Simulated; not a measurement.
**SiO2: the effect of functional**

SiO2:

```
Si O
1.0
    -4.47204    4.47204    2.61177
     4.47204   -4.47204    2.61177
     4.47204    4.47204   -2.61177
Si O
4 8
Direct
  0.82311 0.82311 0.64622
  0.17689 0.82311 0.00000
  0.82311 0.17689 0.00000
  0.17689 0.17689 0.35378
  0.00000 0.79145 0.79145
  0.20855 0.00000 0.20855
  0.79145 0.00000 0.79145
  0.00000 0.20855 0.20855
  0.00000 0.00000 0.50000
  0.50000 0.00000 0.00000
  0.00000 0.50000 0.00000
  0.50000 0.50000 0.50000
```

The cell comes from a database or a generator and needn't be the stable form of this composition.

Alike in all runs:

* Program: an electronic-structure code
* Task: band structure
* Potentials or basis: all-electron LAPW, scalar-relativistic
* Cutoff: 519 eV (chosen from the basis error)
* Basis error allowed: 0.002 eV/atom
* k mesh: 6 × 6 × 6
* Occupations: fermi-dirac, width 0.05 eV
* Spin: no spin polarisation

```csv
functional,gap on the mesh (eV),pressure (GPa),largest force (eV/Å)
LDA,?,?,?
PBEsol,5.54,1.8,0.13
r2SCAN,6.08,0.1,0.03
```

What does the run with functional LDA give?

gap on the mesh 5.33 eV; pressure -1.2 GPa; largest force 0.05 eV/Å.

Wall-clock times with 12 atoms in the input: LDA band structure, 45 s; PBEsol band structure, 47 s; r2SCAN band structure, 51 s. They ran on 8 threads of Intel Xeon Platinum 8488C (Sapphire Rapids). The times give a sense of scale, and aren't a controlled comparison. The hosts were shared with other jobs. The program was a development build.
